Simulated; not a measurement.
TaSeS:

```
Ta Se S
1.0
     3.43333    0.00000    0.00000
    -1.71666    2.97335    0.00000
     0.00000    0.00000    6.39995
Ta Se S
1 1 1
Direct
  0.00000 0.00000 0.01060
  0.66667 0.33333 0.74391
  0.33333 0.66667 0.24549
```

The cell comes from a database or a generator and needn't be the stable form of this composition.

Program: an electronic-structure code. Alike in all runs: task band structure; potentials or basis built-in PAW; no spin polarisation; cell as given; k mesh 9 × 9 × 4; cutoff (eV) 420; smearing fermi-dirac 0.05 eV.

Q: Order these runs on this cell by their pressure, lowest first.
A. level PBEsol+U; U Ta d U = 8 eV; hubbard projectors ortho-atomic (the default); double counting fll (the default)
B. level PBEsol
C. level PBEsol+U; U Ta d U = 4 eV; hubbard projectors ortho-atomic (the default); double counting fll (the default)

A: B (-4.4 GPa), C (-2.6 GPa), A (0.2 GPa).

Caveats: this functional lacks dispersion, which binds the layers, so the pressure and a relaxed spacing across them are unreliable; the PAW data sets come from PBE, with cores solved anew for the run's functional, which leaves a small shift of forces and pressure; U without spin polarisation on a metal has little footing (some runs).

Wall-clock times with 3 atoms in the input: PBEsol band structure, 22 s; PBEsol+U band structure (2 runs), 24 to 29 s each. They ran on 2 threads of Intel Xeon at 2.5 GHz (Skylake/Cascade Lake). Each time covers all that its run computed. The hosts were shared with other jobs. The program was a development build.
